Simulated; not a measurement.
## MnRh: pressure and energy less free atoms against volume scale

Periodic Kohn-Sham DFT of a crystal at fixed atoms, scaled to volume_scale times the given cell; pressure positive in compression, energy less spherical unpolarised free atoms, largest_vzz the field gradient of largest size among the nuclei. The results are calculated, by an electronic-structure code.

The cell before it is scaled or strained (space group Pm-3m, No. 221):
```
cell vectors (Å)
   3.0275     0.0000     0.0000
   0.0000     3.0275     0.0000
   0.0000     0.0000     3.0275
atoms (fractions of the cell vectors)
Mn  0.00000  0.00000  0.00000
Rh  0.50000  0.50000  0.50000
```

Settings of every row: method all-electron LAPW; functional PBE; relativity scalar; k mesh 11x11x11; filling fermi-dirac; smearing width 0.05 eV; basis error target 1 meV/atom; nucleus gaussian.

Atom:
```
element  start moment (bohr magneton)
     Mn                             4
     Rh                             1
```

Limits: the cell comes from a prototype or a list of computed structures and needn't be the stable phase; with one magnetic atom in the cell only parallel moments are possible.

```
row  volume scale  V (Å³/atom)  pressure (GPa)  energy less free atoms (eV/atom)  cell moment (bohr magneton)
  1        0.9405       13.049          14.189                           -8.4635                        4.019
  2          0.97       13.458            7.05                           -8.4904                        4.044
  3             1       13.875               ?                                 ?                            ?
  4          1.03       14.291          -4.373                           -8.4956                        4.069
  5          1.06       14.707           -8.66                           -8.4784                        4.091
```

Question: what pressure and energy less free atoms should row 3 give?

Worked fit of pressure. Take u = (V_r/V)^(2/3) − 1 with V_r = 13.875 Å³ an atom, which is twice the finite (Eulerian) strain; such expansions in the strain, on which the Birch-Murnaghan equation of state is built, carry the rest volume and the bulk modulus. The shown rows have u = 0.04177, 0.02055, -0.0195, -0.03808. Least squares give pressure = 0.8385 + 283.189 × u + 878.01 × u² GPa; a straight line predicts inner rows, each left out in turn, worse (root mean square 0.81 against 0.056 GPa). The rows lie off it by -0.010, 0.021, -0.023, 0.012 (root mean square 0.017 GPa). The pressure vanishes at u = -0.0030, or V = 13.94 Å³ an atom, and there the bulk modulus at fixed shape and fractions is B = −V dP/dV = (2/3)(1 + u) dP/du = 185 GPa. The withheld row has u = 0, so the fit gives 0.8385 + 283.189 × (0) + 878.01 × (0)² = 0.839 GPa.

The calculation gave 0.83 GPa. The fit lies 0.009 GPa (1.1 % of the value, 0.039 % of the column's range) above it; its largest miss of a shown row is 0.023 GPa.

Worked fit of energy less free atoms. Take u = (V_r/V)^(2/3) − 1 with V_r = 13.875 Å³ an atom, which is twice the finite (Eulerian) strain; such expansions in the strain, on which the Birch-Murnaghan equation of state is built, carry the rest volume and the bulk modulus. The shown rows have u = 0.04177, 0.02055, -0.0195, -0.03808. Least squares give energy less free atoms = −8.50042 + 0.1173 × u + 18.315 × u² eV/atom; a straight line predicts inner rows, each left out in turn, worse (root mean square 0.017 against 0.00034 eV/atom). The rows lie off it by 0.0001, -0.0001, 0.0001, -0.0001. Its lowest point lies at u = -0.0032, or V = 13.94 Å³ an atom, and the curvature there gives the bulk modulus at fixed shape and fractions, B = (4/9)(1 + u)² E″(u)/V = 186 GPa. The withheld row has u = 0, so the fit gives −8.50042 + 0.1173 × (0) + 18.315 × (0)² = -8.5004 eV/atom.

The calculation gave -8.5004 eV/atom. The fit meets it to the printed digit.

The other values of row 3: cell moment 4.056 bohr magneton.

Time and hardware: 5 timed runs behind this (inputs of 2 atoms) took 14 to 34 s of wall time each (median 20 s), on one thread of AMD EPYC 9R45 (Zen 5). Launch command: `dft run input.yaml --threads 1 --pin off --max-ram 3072MiB --backend cpu --events-out ev --progress --plain --runs-dir out`. The hosts were shared, and the program was a development build.
